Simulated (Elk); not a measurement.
**Mg: equation of state with revPBE+D3(BJ)**

Crystal: Mg.

```xyz
1
Lattice="0.0000 2.2443 2.2443 2.2443 0.0000 2.2443 2.2443 2.2443 0.0000" Properties=species:S:1:pos:R:3 pbc="T T T"
Mg    0.0000    0.0000    0.0000
```

This isn't the form of Mg at room conditions, which is hcp.

```yaml
Program: Elk 11.2.3 (patched build)
Task: equation of state
Functional: revPBE
Dispersion: D3(BJ)
Potentials_or_basis: APW+lo converged
rgkmax: 10
k_mesh: 10 × 10 × 10
Occupations: fermi-dirac, width 0.05 eV
Spin: no spin polarisation
```

The equilibrium volume is 21.34 Å³/atom, the bulk modulus is 41 GPa and the pressure derivative of the bulk modulus is 3.8.

Energy against volume, from the lowest point:
| volume (Å³/atom) | energy (meV/atom) |
| --- | --- |
| 21.251 | 0.00 |
| 21.703 | 0.69 |
| 22.155 | 3.62 |
| 22.607 | 8.58 |
| 23.059 | 15.38 |
| 23.512 | 23.82 |
| 23.964 | 33.76 |

Run time: 56 s on 4 threads of Intel(R) Xeon(R) Platinum 8488C (Sapphire Rapids) (shared host).
